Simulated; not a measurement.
# Polymorphs of ZrSi

These are results of DFT PBE, scalar-relativistic, plane waves, PAW, not measurements. All cells share a 420 eV cutoff and Γ-centred k meshes spaced at most 0.3 Å⁻¹ (0.19 for metals, 2π included).

These are static lattice energies at zero pressure. Larger cells and other orderings weren't all tried, so the list isn't exhaustive. For metals, differences of a few meV/atom aren't resolved. No run is spin-polarised.

| # | started from | space group | atoms | V (Å³/atom) | ΔE (meV/atom) | gap on mesh (eV) |
| --- | --- | --- | --- | --- | --- | --- |
| 1 | database cell | Cmcm (No. 63) | 4 | 17.7 | 0 | 0.00 |
| 2 | sites of a reported FeO cell, changed | Fm-3m (No. 225) | 2 | 19.6 | 242 | 0.00 |
| 3 | CuAu (L1_0) type | P4/mmm (No. 123) | 2 | 17.8 | 422 | 0.00 |
| 4 | wurtzite type, changed | P6_3/mmc (No. 194) | 4 | 24.6 | 680 | 0.00 |

The lowest structure: Space group Cmcm (No. 63), orthorhombic, a = 3.772 Å, b = 9.961 Å, c = 3.770 Å. Around Zr lie 5 Si at 2.75 Å and 2 Si at 2.92 Å; Si has 2 Si at 2.45 Å, 5 Zr at 2.75 Å and 2 Zr at 2.92 Å. Its energy against the elements is -0.95 eV/atom. Formation energies are uncorrected and refer to the lowest elemental structures computed at the same level.

```xyz
4
Lattice="1.8858 -4.9807 0.0000 1.8858 4.9807 0.0000 0.0000 0.0000 3.7701" Properties=species:S:1:pos:R:3 pbc="T T T"
Zr    1.8858    1.4457    0.9425
Zr    1.8858   -1.4457    2.8276
Si    1.8858    4.1978    0.9425
Si    1.8858   -4.1978    2.8276
```

The second: Space group Fm-3m (No. 225), cubic, a = 5.396 Å. Zr is coordinated by 6 Si at 2.70 Å; around Si lie 6 Zr at 2.70 Å.

Timing: 9 of the runs behind this (inputs of 2 to 4 atoms) took 1.4 s to 2 min of wall time each (median 46 s), on one thread of Arm Neoverse N1 or Intel Xeon Platinum 8488C (Sapphire Rapids), where recorded. Launch command of the longest: `dft run input.yaml --threads 1 --pin off --max-ram 2560MiB --backend cpu --events-out ev --progress --plain --runs-dir out`. Some hosts were shared with other jobs. The program was a development build.
